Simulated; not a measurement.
Crystal: LaGe3Rh.

```
CELL_PARAMETERS angstrom
-2.21609 2.21609 5.05065
2.21609 -2.21609 5.05065
2.21609 2.21609 -5.05065
ATOMIC_POSITIONS crystal
La 0.57868 0.57868 0.00000
Rh 0.23888 0.23888 0.00000
Ge 0.00038 0.00038 0.00000
Ge 0.84193 0.34193 0.50000
Ge 0.34193 0.84193 0.50000
```

The cell is a database's computed one.

| Property | Result |
| --- | --- |
| Program | unnamed code |
| Task | relaxation of cell and atoms |
| Functional | PBE |
| Potentials or basis | built-in PAW |
| Cutoff | 420 eV (not typed: the program's choice for these potentials) |
| k mesh | 7 × 7 × 7 |
| Occupations | fermi-dirac, width 0.05 eV |
| Spin | no spin polarisation |

At the start: volume 19.84 Å³/atom.

How do energy, volume and symmetry change on relaxing?

It ends after 5 steps and the volume is 20.21 Å³/atom (+1.9 %); space group I4mm (No. 107, to 0.05 Å).

The path:
```tsv
step	energy change (eV)	largest force (eV/Å)	volume (Å³)
1	0.0000	0.0940	99.22
2	-0.0089	0.0390	101.85
3	-0.0111	0.0123	101.11
4	-0.0111	0.0041	101.07
5	-0.0116	0.0040	101.07
```

Final structure:
```yaml
crystal:
  lattice:
    - [-2.23157, 2.23157, 5.07390]
    - [2.23157, -2.23157, 5.07390]
    - [2.23157, 2.23157, -5.07390]
  atoms:
    - { symbol: La, position: [0.57901, 0.57901, 0.00000] }
    - { symbol: Rh, position: [0.23875, 0.23875, 0.00000] }
    - { symbol: Ge, position: [0.00032, 0.00032, 0.00000] }
    - { symbol: Ge, position: [0.84186, 0.34186, 0.50000] }
    - { symbol: Ge, position: [0.34186, 0.84186, 0.50000] }
```

Caveat: the plane-wave basis is chosen anew once the cell has moved, so the energies of steps on either side of that aren't comparable.

Timing: the PBE cell relaxation behind this (5 atoms in its input) needed 53 s of wall time on 2 threads of Arm Neoverse V2, with a peak memory of 0.48 GiB. Launch command: `dft run input.yaml --threads 2 --pin off --max-ram 5632MiB --backend cpu --events-out ev --progress --plain --runs-dir out`. The host was shared, and the program was a development build.
